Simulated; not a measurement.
**Ga₂Au: relaxation**

input.yaml:

```yaml
crystal:
  lattice:
    - [0.0, 3.066462, 3.066462]
    - [3.066462, 0.0, 3.066462]
    - [3.066462, 3.066462, 0.0]
  atoms:
    - { symbol: Au, position: [0.0, 0.0, 0.0] }
    - { symbol: Ga, position: [0.25, 0.25, 0.25] }
    - { symbol: Ga, position: [0.75, 0.75, 0.75] }
  symmetry: { tolerance: 0.0003 }
kpoints:
  mp_grid: { grid: [10, 10, 10], shift: [0, 0, 0] }
magnetization:
  spin_polarized: false
scf:
  occupations: { method: fermi_dirac, width: 0.1312 }
  lower_state_search: "off"
hamiltonian:
  pseudopotentials: { kind: paw }
  xc: r2scan
basis:
  ecutwfc: 500
  fft_grid_basis: typed
relax:
  max_steps: 40
  cell: { p_target: 20.0 }
output:
  forces: true
  stress: true
  eigenvalues: true
  bader: true
  populations: true
  elf: true
  write_potential: true
  volumetric_format: npy
  dos:
    e_range: [-12, 8]
    de: 0.05
    projected: { site_lists: { Au: [Au], Ga: [Ga] } }
checkpoint:
  read: saved_state
```

Run with:

```bash
dft run input.yaml --threads 2 --pin off --max-ram 2560MiB --backend cpu --events-out ev --progress --plain --runs-dir out
```

Origin of the cell: a database entry, scaled a little.

The saved state is a converged single point of the same cell.

Output (shortened):

```
Pseudopotentials: kind: paw
Pseudopotential: Au, paw, valence charge 19, recommended cutoff 500 eV (meta_gga), Au.paw
Pseudopotential: Ga, paw, valence charge 13, recommended cutoff 500 eV (meta_gga), Ga.paw
Functional definition: r2SCAN
  exchange = r2scan_x(k0 = k0, k1 = k1, a1 = a1)
  correlation = r2scan_c
scf.n_extra_bands: the run solves 31 bands and not the automatic 27, as the state that it takes up was solved on those
Crystal: 3 atoms, lattice volume = 57.669 Å³
Basis set: ecut = 500 eV, 1459 PW (Γ), exchange–correlation on 128×128×128 points (64 copies of the dense FFT grid, shifted against one another)
Bands: 31, of which v1, the nominal top of the filled ones, is band 23 counted from 1 (22 counted from 0)
Symmetry: 48 space group operations
[… 9 lines left out …]
Initial density: read from a saved state, or passed on in memory by an earlier SCF of this step, an earlier step, the calling program or the single point that the run made first
Functional: x = r2scan, c = r2scan; τ floored in thin density (d = 2e-4 eV/Å³)
SCF iter   1: F=-20744.741706 eV  HF=-20744.739647 eV  Δρ=1.67e-3  dr2=4.00e-4  dr2_τ=2.80e-4
SCF iter   2: F=-20744.741836 eV  HF=-20744.741643 eV  Δρ=9.16e-4  dr2=1.66e-4  dr2_τ=4.52e-5
SCF iter   3: F=-20744.741849 eV  HF=-20744.741849 eV  Δρ=1.54e-4  dr2=2.56e-5  dr2_τ=1.63e-6
SCF iter   4: F=-20744.741849 eV  HF=-20744.741851 eV  Δρ=1.08e-4  dr2=9.22e-6  dr2_τ=1.95e-7
SCF iter   5: F=-20744.741851 eV  HF=-20744.741851 eV  Δρ=4.57e-5  dr2=1.19e-6  dr2_τ=1.52e-7
SCF iter   6: F=-20744.741851 eV  HF=-20744.741851 eV  Δρ=1.69e-5  dr2=1.34e-7  dr2_τ=1.24e-8
SCF iter   7: F=-20744.741851 eV  HF=-20744.741851 eV  Δρ=4.75e-6  dr2=1.64e-8  dr2_τ=2.07e-9
relax step   1: F+E_penalty+E_count = -20744.741851 eV  Δ(F+E_penalty+E_count) = +0.000e0 eV  max|allowed force component| = 1.079e-17 eV/Å  Δτ_max = 0.0000 Å  P = -1.275 GPa  Ω = 57.669 Å³ […]
relax step   2: F+E_penalty+E_count = -20744.445349 eV  Δ(F+E_penalty+E_count) = +2.965e-1 eV  max|allowed force component| = 7.556e-17 eV/Å  Δτ_max = 0.0000 Å  P = +16.221 GPa  Ω = 49.829 Å³ […]
relax step   3: F+E_penalty+E_count = -20744.279192 eV  Δ(F+E_penalty+E_count) = +1.662e-1 eV  max|allowed force component| = 8.018e-17 eV/Å  Δτ_max = 0.0000 Å  P = +21.596 GPa  Ω = 48.410 Å³ […]
relax step   4: F+E_penalty+E_count = -20744.332505 eV  Δ(F+E_penalty+E_count) = -5.331e-2 eV  max|allowed force component| = 1.565e-16 eV/Å  Δτ_max = 0.0000 Å  P = +19.937 GPa  Ω = 48.823 Å³ […]
relax step   5: F+E_penalty+E_count = -20744.330530 eV  Δ(F+E_penalty+E_count) = +1.975e-3 eV  max|allowed force component| = 1.018e-16 eV/Å  Δτ_max = 0.0000 Å  P = +19.999 GPa  Ω = 48.807 Å³ […]
relax step   6: F+E_penalty+E_count = -20744.327851 eV  Δ(F+E_penalty+E_count) = +2.680e-3 eV  max|allowed force component| = 8.866e-17 eV/Å  Δτ_max = 0.0000 Å  P = +19.953 GPa  Ω = 48.807 Å³  stress off target by 4.72e-2 GPa […]
SCF 6 converged in 9 iterations: F = -20744.327851 eV  dr2 = 4.32e-12
basis re-selected at this cell: Δ(F+E_penalty+E_count) = +2.680e-3 eV, ΔP = -0.046 GPa vs the last step (what re-selecting the basis moved, of the pressure what is left beyond the Pulay corre […]
SCF converged after 9 iterations
Free energy (F): -20744.327851 eV
Harris-Foulkes:  -20744.327851 eV  (|F-HF|=1.46e-11)
Internal energy: -20744.289175 eV  (E = F + TS)
E sigma→0 (E₀):  -20744.308513 eV
Entropy (-TS):   -0.038676 eV (-12.892 meV/atom)
Fermi energy:    15.412101 eV
--- Per-component energies (eV) ---
  E_band       = -309.884855
  E_kinetic    = 841.371576
  E_local      = -5564.892399  (includes V_loc(G=0)·N_el)
  E_nonlocal   = 924.669815
  E_hartree    = 2557.622036
  E_xc         = -347.519170
  E_vxc        = -433.644291  (∫ρ·V_xc dr)
  E_paw        = -13736.060754  (= ΣΔE_a)
  E_vpaw       = -1220.826544  (= ΣTr[D̂ρ^β])
  E_aug_tail   = 0.000661  (compensation charges beyond the density's cutoff)
  E_vtau       = 28.192203  (kinetic-family band-sum trace: ∫τ·v_τ [+ j·A + Jᵃ·Aᵃ] dr)
  E_ewald      = -5417.998477
  E_core_change = -1.482463  (= ΣΔE_core)
  E_smearing   = -0.038676  (= −TS)
  Σ components = -20744.327851   (vs F -20744.327851, Δ=0.00e0)
--- Forces (eV/Å), atoms counted from 1 ---
  atom   1  Au    -0.000000    -0.000000    -0.000000
  atom   2  Ga     0.000000     0.000000     0.000000
  atom   3  Ga    -0.000000    -0.000000    -0.000000
  max |Σ_I F_I| component: 4.63e-17 eV/Å
--- Stress (GPa, compression-positive) ---
       19.952834       0.000000       0.000000
        0.000000      19.952834       0.000000
        0.000000       0.000000      19.952834
  P = ⅓ Tr σ = 19.9528 GPa (199.528 kbar)
--- Relaxed structure (5 steps of the walk, 5 accepted, 1 SCFs on fresh bases) ---
  F+E_penalty+E_count = -20744.327851 eV   max|allowed force component| = 8.866e-17 eV/Å   (the final SCF, on the basis selected at the relaxed cell)
  cell:  # Å, volume = 48.8067 Å³
    - [0.0, 2.900568, 2.900568]
    - [2.900568, 0.0, 2.900568]
    - [2.900568, 2.900568, 0.0]
  atoms:
    - { symbol: Au, position: [0.0, 0.0, 0.0] }
    - { symbol: Ga, position: [0.250000, 0.250000, 0.250000] }
    - { symbol: Ga, position: [0.75, 0.75, 0.75] }
--- Löwdin populations: 3 sites ---
  site symbol       q [e]
     0     Au     18.1436
     1     Ga     13.3382
     2     Ga     13.3382
  spilling = 0.004000 (of n_electrons = 45.000000)
--- Bader charges: 3 sites ---
  site symbol  charge [e]  shift [e]
     0     Au     -1.3196     0.0003
     1     Ga      0.6598     0.0002
     2     Ga      0.6598     0.0002
  estimated error of the sums over rays = 5.1e-4 e
```

The starting structure.

Space group Fm-3m (No. 225); the run's cell has a = 4.337 Å, b = 4.337 Å, c = 4.337 Å, α = 60.00°, β = 60.00°, γ = 60.00°. Shortest distances: Au–Ga 2.66 Å, Ga–Ga 3.07 Å.

The relaxed structure.

Space group Fm-3m (No. 225); the run's cell has a = 4.102 Å, b = 4.102 Å, c = 4.102 Å, α = 60.00°, β = 60.00°, γ = 60.00°. Shortest distances: Au–Ga 2.51 Å, Ga–Ga 2.90 Å.

* Enthalpy lowered by: 230.8 meV/atom
* Volume change: -15.37 %
* Final pressure: 19.95 GPa
* Relaxation steps listed: 6

Caveats: no moments, though an odd count or open d shells may carry them; no spin-orbit coupling, though heavy elements are present; the relaxation held the start's symmetry, so the end may be a saddle point.

The run took 88 s of wall time on 2 CPU thread(s) of a shared host, from a saved density.
